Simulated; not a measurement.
A plane-wave DFT run (scalar-relativistic PAW potentials unless the input names others): input and command.

```yaml
crystal:
  lattice:
    - [-4.239, 4.239, 3.59275]
    - [4.239, -4.239, 3.59275]
    - [4.239, 4.239, -3.59275]
  atoms:
    - { symbol: Tl, position: [0.25, 0.25, 0.0] }
    - { symbol: Tl, position: [0.75, 0.75, 0.0] }
    - { symbol: In, position: [0.75, 0.25, 0.5] }
    - { symbol: In, position: [0.25, 0.75, 0.5] }
    - { symbol: Te, position: [0.68, 0.18, 0.86] }
    - { symbol: Te, position: [0.18, 0.32, 0.5] }
    - { symbol: Te, position: [0.32, 0.82, 0.14] }
    - { symbol: Te, position: [0.82, 0.68, 0.5] }
basis:
  ecutwfc: 420
kpoints:
  mp_grid: { grid: [4, 4, 4], shift: [0.5, 0.5, 0.5] }
hamiltonian:
  xc: pbe
  dispersion: d3bj
scf:
  occupations: { method: gaussian, width: 0.02 }
output:
  forces: true
  eigenvalues: true
  stress: true
relax:
  adjacent_minimum: "off"
  f_tol: 0.02
  max_steps: 70
  cell: { stress_tol: 0.1 }
```

```bash
dft run input.yaml --threads 2 --pin off --max-ram 5120MiB --backend cpu --events-out ev --progress --plain --runs-dir out
```

Abridged log:
```
Basis set: ecut = 420 eV, 5065 PW (Γ), exchange–correlation on 96×96×96 points (8 copies of the dense FFT grid, shifted against one another)
Bands: 70, of which v1, the nominal top of the filled ones, is band 58 counted from 1 (57 counted from 0)
Symmetry: 16 space group operations
k-points: 11 of 64
SCF iter   1: F=—  HF=-62009.597183 eV  |F-HF|=—  |Δ(HF+E_count)|=         —  Δρ=9.52e-4  dr2=2.04e-3  ethr=1.77e-3  ⟨swp⟩=6.5  Hψ=3060  notcnv=0  defer=7
SCF iter   2: F=—  HF=-62009.592391 eV  |F-HF|=—  |Δ(HF+E_count)|=   4.79e-3  Δρ=5.79e-4  dr2=7.01e-4  ethr=1.76e-6  ⟨swp⟩=3.0  Hψ=1725  notcnv=0  defer=59
SCF iter   3: F=—  HF=-62009.592592 eV  |F-HF|=—  |Δ(HF+E_count)|=   2.02e-4  Δρ=2.72e-4  dr2=1.64e-4  ethr=6.04e-7  ⟨swp⟩=2.0  Hψ=1115  notcnv=0  defer=59
SCF iter   4: F=—  HF=-62009.592749 eV  |F-HF|=—  |Δ(HF+E_count)|=   1.57e-4  Δρ=8.66e-5  dr2=1.40e-5  ethr=1.42e-7  ⟨swp⟩=2.0  Hψ=1124  notcnv=0  defer=59
SCF iter   5: F=—  HF=-62009.592867 eV  |F-HF|=—  |Δ(HF+E_count)|=   1.18e-4  Δρ=2.92e-5  dr2=1.54e-6  ethr=1.21e-8  ⟨swp⟩=2.0  Hψ=1124  notcnv=0  defer=59
SCF iter   6: F=-62009.592867 eV  HF=-62009.592867 eV  |F-HF|=1.24e-8  |Δ(HF+E_count)|=   3.16e-7  Δρ=3.93e-6  dr2=4.39e-8  ethr=8.62e-11  ⟨swp⟩=9.0  Hψ=4214  notcnv=0
SCF 1 converged in 6 iterations: F = -62009.592867 eV  dr2 = 4.39e-8
relax step   1: F+E_penalty+E_count = -62009.59286673 eV  Δ(F+E_penalty+E_count) = +0.000e0 eV  max|allowed force component| = 2.470e-1 eV/Å  Δτ_max = 0.0000 Å  P = +0.636 GPa  Ω = 258.234 Å³  (6 SCF iters, dr2 threshold 1.00e-7 eV, accepted)
Crystal: 8 atoms, lattice volume = 257.121 Å³
Basis set: ecut = 420 eV, 5047 PW (Γ), exchange–correlation on 96×96×96 points (8 copies of the dense FFT grid, shifted against one another)
Initial density: handed on by an earlier stage of this run
Initial wavefunctions: those handed on with the density
SCF iter   1: F=—  HF=-62009.618994 eV  |F-HF|=—  |Δ(HF+E_count)|=         —  Δρ=2.53e-3  dr2=1.62e-2  ethr=1.42e-5  ⟨swp⟩=3.5  Hψ=3103  notcnv=0
SCF iter   2: F=—  HF=-62009.615419 eV  |F-HF|=—  |Δ(HF+E_count)|=   3.58e-3  Δρ=1.28e-3  dr2=4.20e-3  ethr=1.40e-5  ⟨swp⟩=3.1  Hψ=1540  notcnv=0
   ...
SCF iter   3: F=—  HF=-62009.626297 eV  |F-HF|=—  |Δ(HF+E_count)|=   3.99e-5  Δρ=5.83e-5  dr2=9.74e-6  ethr=3.59e-7  ⟨swp⟩=2.0  Hψ=962  notcnv=0
SCF iter   4: F=—  HF=-62009.626298 eV  |F-HF|=—  |Δ(HF+E_count)|=   1.16e-6  Δρ=1.90e-5  dr2=8.08e-7  ethr=6.90e-10  ⟨swp⟩=8.5  Hψ=4040  notcnv=0
SCF iter   5: F=-62009.626299 eV  HF=-62009.626299 eV  |F-HF|=1.46e-11  |Δ(HF+E_count)|=   5.28e-7  Δρ=3.76e-6  dr2=4.33e-8  ethr=6.90e-10  ⟨swp⟩=4.3  Hψ=2586  notcnv=0
SCF 3 converged in 5 iterations: F = -62009.626299 eV  dr2 = 4.33e-8
relax step   3: F+E_penalty+E_count = -62009.62629891 eV  Δ(F+E_penalty+E_count) = -1.157e-2 eV  max|allowed force component| = 9.491e-3 eV/Å  Δτ_max = 0.0254 Å  P = -0.071 GPa  Ω = 256.813 Å³  energy of the carried Pulay correction = +3.016e-4 eV  (5 SCF iters, dr2 threshold 8.00e-7 eV, accepted)
Initial wavefunctions: pseudopotential atomic-orbital guess (no wavefunctions were taken with the density)
SCF iter   1: F=—  HF=-62009.626046 eV  |F-HF|=—  |Δ(HF+E_count)|=         —  Δρ=9.85e-6  dr2=7.40e-8  ethr=3.28e-7  ⟨swp⟩=3.3  Hψ=5222  notcnv=0
SCF iter   2: F=—  HF=-62009.625974 eV  |F-HF|=—  |Δ(HF+E_count)|=   7.19e-5  Δρ=5.25e-6  dr2=2.23e-8  ethr=6.38e-11  ⟨swp⟩=3.6  Hψ=1914  notcnv=0
SCF iter   3: F=—  HF=-62009.625974 eV  |F-HF|=—  |Δ(HF+E_count)|=   1.16e-7  Δρ=9.23e-7  dr2=2.55e-9  ethr=1.92e-11  ⟨swp⟩=2.8  Hψ=1379  notcnv=0
SCF iter   4: F=—  HF=-62009.625974 eV  |F-HF|=—  |Δ(HF+E_count)|=   1.46e-9  Δρ=3.28e-7  dr2=4.21e-10  ethr=2.20e-12  ⟨swp⟩=2.2  Hψ=1359  notcnv=0
SCF iter   5: F=-62009.625974 eV  HF=-62009.625974 eV  |F-HF|=1.46e-11  |Δ(HF+E_count)|=  2.98e-10  Δρ=1.08e-7  dr2=3.35e-11  ethr=1.00e-12  ⟨swp⟩=4.2  Hψ=2487  notcnv=0
SCF 4 converged in 5 iterations: F = -62009.625974 eV  dr2 = 3.35e-11
SCF converged after 5 iterations
Free energy (F): -62009.625974 eV
Harris-Foulkes:  -62009.625974 eV  (|F-HF|=1.46e-11)
Internal energy: -62009.625974 eV  (E = F + TS)
E sigma→0 (E₀):  -62009.625974 eV
Fermi energy:    8.623509 eV
  E_disp       = -2.958150  (pairwise vdW)
--- Forces (eV/Å), atoms counted from 1 ---
  atom   1  Tl     0.00000000     0.00000000     0.00000000
  atom   2  Tl     0.00000000     0.00000000     0.00000000
  atom   3  In     0.00000000     0.00000000     0.00000000
  atom   4  In     0.00000000     0.00000000     0.00000000
  atom   5  Te    -0.00947791    -0.00947791     0.00000000
  atom   6  Te     0.00947791    -0.00947791     0.00000000
  atom   7  Te     0.00947791     0.00947791     0.00000000
  atom   8  Te    -0.00947791     0.00947791     0.00000000
--- Stress (GPa, compression-positive) ---
       -0.083206       0.000000       0.000000
        0.000000      -0.083206       0.000000
        0.000000       0.000000      -0.047802
  P = ⅓ Tr σ = -0.0714 GPa (-0.714 kbar)
--- Relaxed structure (3 steps of the walk, 3 accepted, 1 SCFs on fresh bases) ---
  F+E_penalty+E_count = -62009.62597415 eV   max|allowed force component| = 9.478e-3 eV/Å   (the final SCF, on the basis selected at the relaxed cell)
  cell:  # Å, volume = 256.8132 Å³
    - [-4.22562036, 4.22562036, 3.59564153]
    - [4.22562036, -4.22562036, 3.59564153]
    - [4.22562036, 4.22562036, -3.59564153]
  atoms:
    - { symbol: Tl, position: [0.25, 0.25, 0.0] }
    - { symbol: Tl, position: [0.75, 0.75, 0.0] }
    - { symbol: In, position: [0.74999999, 0.25000000, 0.49999999] }
    - { symbol: In, position: [0.25000000, 0.74999999, 0.49999999] }
    - { symbol: Te, position: [0.68446688, 0.18446688, 0.86893376] }
    - { symbol: Te, position: [0.18446688, 0.31553311, 0.5] }
    - { symbol: Te, position: [0.31553311, 0.81553311, 0.13106623] }
    - { symbol: Te, position: [0.81553311, 0.68446688, 0.5] }
```

Apart from outputs and empty bands, the input differs from a reference run on usual settings in kpoints.mp_grid.shift: not typed → [0.5, 0.5, 0.5]. The reference, at the same start, ended its own course with a relaxed volume of 32.13 Å³/atom, pressure -0.06 GPa, largest force 0.013 eV/Å, gap on the mesh 0.58 eV. This run converged in 21 SCF iterations over all its steps (reference: 20) with an energy at zero smearing 0.82 meV/atom below the reference's, a relaxed volume of 32.10 Å³/atom, pressure -0.07 GPa, largest force 0.013 eV/Å, gap on the mesh 0.39 eV.

Time: 24 s on 2 threads of Arm Neoverse V2 (shared host), peak memory 0.68 GiB.